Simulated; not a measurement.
# KScO2: one crystal by all-electron and frozen-core methods, part 2 of 2

The same cell of KScO2 is computed with LAPW, all electrons, PAW with frozen cores and datasets made for this crystal, to set the results side by side.

DFT LDA; a Materials Project cell. «Crystal datasets» are all-electron PAW datasets made for this crystal. The steps go on from the part before.

### Step 3. PAW with frozen cores

input.yaml

```yaml
crystal:
  lattice:
    - [1.6106128469, 0.9298877607, 6.107812312]
    - [-1.6106128469, 0.9298877607, 6.107812312]
    - [0.0, -1.8597755214, 6.107812312]
  atoms:
    - { symbol: K, position: [0.0, 0.0, 0.0] }
    - { symbol: Sc, position: [0.5, 0.5, 0.5] }
    - { symbol: O, position: [0.77382971, 0.77382971, 0.77382971] }
    - { symbol: O, position: [0.22617029, 0.22617029, 0.22617029] }
kpoints:
  mp_grid: { grid: [11, 11, 11] }
  band_path:
    path:
      - [0.0, 0.0, 0.0]
      - [0.5, 0.5, 0.5]
      - [0.8178808445, 0.1821191555, 0.5]
      - [0.5, -0.1821191555, 0.1821191555]
      - [0.5, 0.0, 0.0]
      - [0.0, 0.0, 0.0]
      - [0.3410595777, -0.3410595777, 0.0]
      - [0.6589404223, 0.0, 0.3410595777]
      - [0.5, 0.0, 0.5]
    npoints: 8
scf:
  occupations: { method: fermi_dirac, width: 0.02 }
hamiltonian:
  xc: lda
  pseudopotentials: { kind: paw }
output:
  forces: true
  stress: true
  eigenvalues: true
  efg: { contact_densities: true }
  populations: true
  bader: true
  dos: { projected: true, de: 0.2, e_range: [-14, 8] }
```

Output:

```text
basis.fft_grid_basis auto: the FFT boxes are laid along the combinations [[1, 0, -1], [0, 1, -1], [0, 0, 1]] of the cell's own vectors, 3.221, 3.221 and 6.385 Å long. The dense box has 24×24×45 points. Along the cell's own vectors, as sized, it would have 45×45×45, 3.52 times as many. Of the 12 symmetry operations that the crystal satisfies within crystal.symmetry.tolerance (time reversal apart; of a slab, those that keep its plane) the dense box along the cell's own vectors carries 12, and the one as laid loses 8 of those. basis.fft_grid_basis: typed keeps the cell's own vectors: state it where this run's energies or levels are differenced outside the engine with another run's, or held beside a run that keeps those vectors.
Engine: dft
Pseudopotentials: kind: paw
Pseudopotential: K, paw, valence charge 9, recommended cutoff 420 eV (normal)
Pseudopotential: Sc, paw, valence charge 11, recommended cutoff 420 eV (normal)
Pseudopotential: O, paw, valence charge 6, recommended cutoff 420 eV (normal)
Functional definition: SPW92
  exchange = slater_x
  correlation = pw_c
Crystal: 4 atoms, lattice volume = 54.886 Å³
Basis set: ecut = 420 eV, 1071 PW (Γ), FFT grids on a1−a3, a2−a3, a3
Bands: 20, of which v1, the nominal top of the filled ones, is band 16 counted from 1 (15 counted from 0)
Symmetry: 12 space group operations
Space group: R-3m (ITA 166), of the structure as read, at distance tolerance 3.8e-5 Å
k-points: 146 of 1331
Non-local potential: K, projectors of the file, l = 0: 3, l = 1: 2, l = 2: 2
Non-local potential: Sc, projectors of the file, l = 0: 3, l = 1: 2, l = 2: 3, l = 3: 1
Non-local potential: O, projectors of the file, l = 0: 2, l = 1: 2, l = 2: 1
PAW form: soft (Blöchl's): semilocal exchange-correlation on the pseudo side does not see the compensation charge
PAW frozen core: K, regenerated for the run's functional, and the local potential with it (the file was generated under x = pbe(κ = 0.804, μ = 0.2195149727645171), c = pbe(β = 0.06672455060314922))
PAW frozen core: Sc, regenerated for the run's functional, and the local potential with it (the file was generated under x = pbe(κ = 0.804, μ = 0.2195149727645171), c = pbe(β = 0.06672455060314922))
PAW frozen core: O, regenerated for the run's functional, and the local potential with it (the file was generated under x = pbe(κ = 0.804, μ = 0.2195149727645171), c = pbe(β = 0.06672455060314922))
PAW one-centre angular grid: K, 110 points (default); XC on 64 Gauss nodes
PAW one-centre angular grid: Sc, 590 points (default); XC on 64 Gauss nodes
PAW one-centre angular grid: O, 110 points (default); XC on 64 Gauss nodes
Initial density: superposition of atomic densities (neutral atoms: chi_scale 0, normalization atom), corrected by the library's trained network
Initial wavefunctions: pseudopotential atomic-orbital guess
Functional: x = slater, c = lda
SCF iter   1: F=—  HF=-4702.419463 eV  |F-HF|=—  |Δ(HF+E_count)|=         —  Δρ=1.76e-2  dr2=1.59e-1  ethr=1.77e-3  ⟨swp⟩=5.8  Hψ=15129  notcnv=0
preconditioner: auto → none  [insulator: Δε(μ)=3.292 eV  Ē_g=16.179 eV  σ=0.020 eV  W_gap=1.00  n_scr=16 (ndim 8)  ℏωp=26.5 eV  f_vac=0.018  D(μ)=0.00/eV (n_scr^D=0)  ε∞_Penn≈3.7]
SCF iter   2: F=—  HF=-4702.412024 eV  |F-HF|=—  |Δ(HF+E_count)|=   7.44e-3  Δρ=1.70e-2  dr2=1.33e-1  ethr=4.97e-4  ⟨swp⟩=2.0  Hψ=6280  notcnv=0
SCF iter   3: F=—  HF=-4702.381203 eV  |F-HF|=—  |Δ(HF+E_count)|=   3.08e-2  Δρ=2.77e-3  dr2=2.43e-3  ethr=4.15e-4  ⟨swp⟩=2.0  Hψ=5094  notcnv=0
SCF iter   4: F=—  HF=-4702.380459 eV  |F-HF|=—  |Δ(HF+E_count)|=   7.45e-4  Δρ=7.85e-4  dr2=1.53e-4  ethr=7.59e-6  ⟨swp⟩=2.0  Hψ=4798  notcnv=0
SCF iter   5: F=—  HF=-4702.380411 eV  |F-HF|=—  |Δ(HF+E_count)|=   4.73e-5  Δρ=1.99e-4  dr2=9.72e-6  ethr=4.79e-7  ⟨swp⟩=2.0  Hψ=5050  notcnv=0
SCF iter   6: F=—  HF=-4702.380408 eV  |F-HF|=—  |Δ(HF+E_count)|=   3.14e-6  Δρ=2.34e-5  dr2=1.76e-7  ethr=3.04e-8  ⟨swp⟩=2.0  Hψ=4858  notcnv=0
SCF iter   7: F=-4702.380408 eV  HF=-4702.380408 eV  |F-HF|=1.61e-8  |Δ(HF+E_count)|=   2.25e-8  Δρ=7.39e-6  dr2=2.00e-8  ethr=3.13e-10  ⟨swp⟩=5.0  Hψ=12202  notcnv=0
SCF 1 converged in 7 iterations: F = -4702.380408 eV  dr2 = 2.00e-8
NSCF: frozen V_eff on 65 k-points
SCF converged after 7 iterations
Free energy (F): -4702.380408 eV
Harris-Foulkes:  -4702.380408 eV  (|F-HF|=1.61e-8)
Internal energy: -4702.380408 eV  (E = F + TS)
E sigma→0 (E₀):  -4702.380408 eV
Fermi energy:    9.108118 eV
--- Per-component energies (eV) ---
  E_band       = -217.077672
  E_kinetic    = 866.109428
  E_local      = -1983.766589  (includes V_loc(G=0)·N_el)
  E_nonlocal   = 196.840358
  E_hartree    = 702.609333
  E_xc         = -384.593681
  E_vxc        = -483.128717  (∫ρ·V_xc dr)
  E_paw        = -1945.004793  (= ΣΔE_a)
  E_vpaw       = -218.352705  (= ΣTr[D̂ρ^β])
  E_aug_tail   = 0.005021  (compensation charges beyond the density's cutoff)
  E_ewald      = -2155.335751
  E_core_change = 0.756266  (= ΣΔE_core)
  E_smearing   = -0.000000  (= −TS)
  E_closure    = -0.000000  (closes the sum)
  Σ components = -4702.380408   (vs F -4702.380408, Δ=0.00e0)
--- Forces (eV/Å), atoms counted from 1 ---
  atom   1  K      0.00000000    -0.00000000     0.00000000
  atom   2  Sc     0.00000000    -0.00000000     0.00000000
  atom   3  O     -0.00000000     0.00000000     0.26941837
  atom   4  O      0.00000000    -0.00000000    -0.26941837
  max |Σ_I F_I| component: 1.11e-16 eV/Å
--- Stress (GPa, compression-positive) ---
       -6.981815       0.000000       0.000000
        0.000000      -6.981815      -0.000000
        0.000000      -0.000000      -7.069397
  P = ⅓ Tr σ = -7.0110 GPa (-70.110 kbar)
--- PAW observables at the nuclei: V_zz in 10²¹ V/m², potentials from the cell's mean, atoms counted from 1 ---
  atom   1  K  V_zz =    -5.873143   η = 0.0000   by run symmetry: allowed
            electrostatic potential = -2068.167224 V   contact ρ = 34517.559541 e/Å³
  atom   2  Sc V_zz =    +2.884933   η = 0.0000   by run symmetry: allowed
            electrostatic potential = -2369.311041 V   contact ρ = 48234.281734 e/Å³
  atom   3  O  V_zz =    +0.014530   η = 0.0000   by run symmetry: allowed
            electrostatic potential = -623.918831 V   contact ρ = 2124.679240 e/Å³
  atom   4  O  V_zz =    +0.014530   η = 0.0000   by run symmetry: allowed
            electrostatic potential = -623.918831 V   contact ρ = 2124.679240 e/Å³
--- Band table (eV; the first three rows and the last of 146) ---
  k-point 0: bands = ["-39.2132", "-20.9469", "-18.3015", "-17.9110", "-17.9110", "-8.4947", "-7.7543", "-4.1380", "-3.9591", "-3.9591", "4.3409", "5.3816", "5.3816", "7.1001", "7.3390", "7.3390", "11.7949", "12.1988", "12.1988", "12.5954"]
  k-point 1: bands = ["-39.2084", "-20.9264", "-18.2891", "-17.9591", "-17.9193", "-8.4269", "-7.7605", "-4.1564", "-4.0775", "-3.9856", "4.4696", "5.3319", "5.4294", "6.9993", "7.1235", "7.2447", "12.0933", "12.1637", "12.3311", "12.6832"]
  k-point 2: bands = ["-39.1954", "-20.8708", "-18.2563", "-18.0845", "-17.9413", "-8.2486", "-7.7837", "-4.3842", "-4.1875", "-4.0559", "4.7636", "5.2239", "5.5532", "6.2883", "7.0219", "7.1520", "12.0048", "12.6528", "12.7621", "12.8538"]
  k-point 145: bands = ["-39.2084", "-20.9295", "-18.2819", "-17.9594", "-17.9193", "-8.6276", "-7.4983", "-4.2472", "-4.0724", "-3.9859", "4.8841", "5.1988", "5.4647", "6.6009", "7.0261", "7.1810", "12.0582", "12.3620", "12.6483", "12.7228"]
--- Löwdin populations: 4 sites ---
  site symbol       q [e]
     0      K      8.1827
     1     Sc      9.9075
     2      O      6.8623
     3      O      6.8623
  spilling = 0.005788 (of n_electrons = 32.000000)
--- Bader charges: 4 sites ---
  site symbol  charge [e]  shift [e]
     0      K      0.7739     0.0000
     1     Sc      1.9538     0.0003
     2      O     -1.3639     0.0002
     3      O     -1.3639     0.0002
  estimated error of the sums over rays = 3.7e-4 e
```

Run time: 33 s. Hardware: 1 thread, shared host.

This run gives: pressure -7.01 GPa; gap 3.51 eV, indirect from Γ to F; largest force 0.269 eV/Å; Vzz K1 -5.87 (η = 0.00), Sc2 2.88 (η = 0.00), O3 0.01 (η = 0.00) (10²¹ V/m²).

| atom | Bader charge (e) | basin volume (Å³) |
| --- | --- | --- |
| K1 | +0.77 | 16.96 |
| Sc2 | +1.95 | 8.94 |
| O3 | -1.36 | 14.49 |

### Step 4. Datasets made for this crystal

input.yaml, as its differences from that of step 3:

```diff
@@ -28,3 +28,3 @@
   xc: lda
-  pseudopotentials: { kind: paw }
+  pseudopotentials: { kind: all_electron, datasets: crystal }
 output:
@@ -34,4 +34 @@
   efg: { contact_densities: true }
-  populations: true
-  bader: true
-  dos: { projected: true, de: 0.2, e_range: [-14, 8] }
```

Output, shortened:

```text
[...]
[... 1 set-up line as earlier in the session ...]
Pseudopotential: K, paw, valence charge 9, recommended cutoff 380 eV (normal), Koelling and Harmon's equation, gaussian nucleus
Pseudopotential: Sc, paw, valence charge 11, recommended cutoff 380 eV (normal), Koelling and Harmon's equation, gaussian nucleus
Pseudopotential: O, paw, valence charge 6, recommended cutoff 380 eV (normal), Koelling and Harmon's equation, gaussian nucleus
[... 1 set-up line as earlier in the session ...]
[...]
Crystal: 4 atoms, lattice volume = 54.886 Å³
Basis set: ecut = 380 eV, 925 PW (Γ), FFT grids on a1−a3, a2−a3, a3
Bands: 20, of which v1, the nominal top of the filled ones, is band 16 counted from 1 (15 counted from 0)
[... 2 set-up lines as earlier in the session ...]
k-points: 146 of 1331
[...]
  P = ⅓ Tr σ = -6.9454 GPa (-69.454 kbar)
--- PAW observables at the nuclei: V_zz in 10²¹ V/m², potentials from the cell's mean, atoms counted from 1 ---
  atom   1  K  V_zz =    -5.886736   η = 0.0000   by run symmetry: allowed
            electrostatic potential = -2064.947978 V   contact ρ = 34557.305102 e/Å³
  atom   2  Sc V_zz =    +3.053868   η = 0.0000   by run symmetry: allowed
            electrostatic potential = -2366.186596 V   contact ρ = 48279.235990 e/Å³
  atom   3  O  V_zz =    +0.025301   η = 0.0000   by run symmetry: allowed
            electrostatic potential = -621.904161 V   contact ρ = 2125.198790 e/Å³
  atom   4  O  V_zz =    +0.025301   η = 0.0000   by run symmetry: allowed
            electrostatic potential = -621.904161 V   contact ρ = 2125.198790 e/Å³
--- Band table (eV; the first three rows and the last of 146) ---
  k-point 0: bands = ["-38.8031", "-20.5388", "-17.8861", "-17.4940", "-17.4940", "-8.0878", "-7.3481", "-3.7296", "-3.5470", "-3.5470", "4.7453", "5.7859", "5.7859", "7.5045", "7.7431", "7.7431", "12.2004", "12.6024"]
[...]
```

Run time: 36 s. Hardware: 1 thread, shared host.

Result: pressure -6.95 GPa; gap 3.51 eV, indirect from Γ to F; largest force 0.263 eV/Å; Vzz K1 -5.89 (η = 0.00), Sc2 3.05 (η = 0.00), O3 0.03 (η = 0.00) (10²¹ V/m²).

| atom | contact density (e/Å³) |
| --- | --- |
| K1 | 34557.31 |
| Sc2 | 48279.24 |
| O3 | 2125.199 |

### Step 5. Comparison

Highest filled and lowest empty level at the labelled points (eV from each run's valence-band top):

| point | LAPW top | LAPW bottom | PAW top | PAW bottom | crystal datasets top | crystal datasets bottom |
| --- | --- | --- | --- | --- | --- | --- |
| Γ | 0.00 | 4.46 | 0.00 | 4.46 | 0.00 | 4.46 |
| T | -0.08 | 4.90 | -0.08 | 4.90 | -0.08 | 4.90 |
| H2 | -0.93 | 4.67 | -0.93 | 4.67 | -0.93 | 4.67 |
| H0 | -0.93 | 4.67 | -0.93 | 4.67 | -0.93 | 4.67 |
| L | -0.77 | 4.19 | -0.77 | 4.19 | -0.77 | 4.19 |
| Γ | 0.00 | 4.46 | 0.00 | 4.46 | 0.00 | 4.46 |
| S0 | -0.91 | 4.68 | -0.91 | 4.68 | -0.91 | 4.68 |
| S2 | -0.91 | 4.68 | -0.91 | 4.68 | -0.91 | 4.68 |
| F | -0.48 | 3.51 | -0.48 | 3.51 | -0.48 | 3.51 |

| method | pressure (GPa) | gap (eV) | largest force (eV/Å) | Vzz K1 (10²¹ V/m²) | Vzz Sc2 (10²¹ V/m²) | Vzz O3 (10²¹ V/m²) | SCF cycles, all passes |
| --- | --- | --- | --- | --- | --- | --- | --- |
| LAPW | -6.95 | 3.51 | 0.264 | – | – | – | 9 |
| PAW | -7.01 | 3.51 | 0.269 | -5.87 | 2.88 | 0.01 | 7 |
| crystal datasets | -6.95 | 3.51 | 0.263 | -5.89 | 3.05 | 0.03 | 11 |

### Step 6. Results

What follows sums up all 2 parts.

| quantity | value |
| --- | --- |
| pressure | LAPW -6.95, PAW -7.01, crystal datasets -6.95 GPa |
| gap (LAPW) | 3.51 eV, indirect from Γ to F |
| largest force | LAPW 0.264, PAW 0.269, crystal datasets 0.263 eV/Å |
| Bader charges (PAW) | K1 +0.77, Sc2 +1.95, O3 -1.36 e |

What this shows: The pressure of -6.9 GPa pushes the cell to shrink, with the atoms held in place. The gap is 3.51 eV, indirect from Γ to F. It is the Kohn-Sham gap of a semilocal functional, which mostly lies below the gap found in experiment. The top eV of the valence band is mostly O 2p (94 % of the projected weight). The projection holds only the free atom's occupied shells (K 4s, Sc 4s, Sc 3d, O 2s, O 2p in this range). The field gradient at K1, the largest by crystal datasets, is -5.87 by PAW and -5.89 by crystal datasets (10²¹ V/m²), within 5 %. PAW lies -0.06 GPa from LAPW in pressure and less than 0.01 eV in the gap. The forces differ by at most 6 meV/Å in a component, on a largest force of 0.264 eV/Å. LAPW took about 3 times as long as PAW (1.8 min against 33 s, on a shared host and with the outputs that each input asks for).
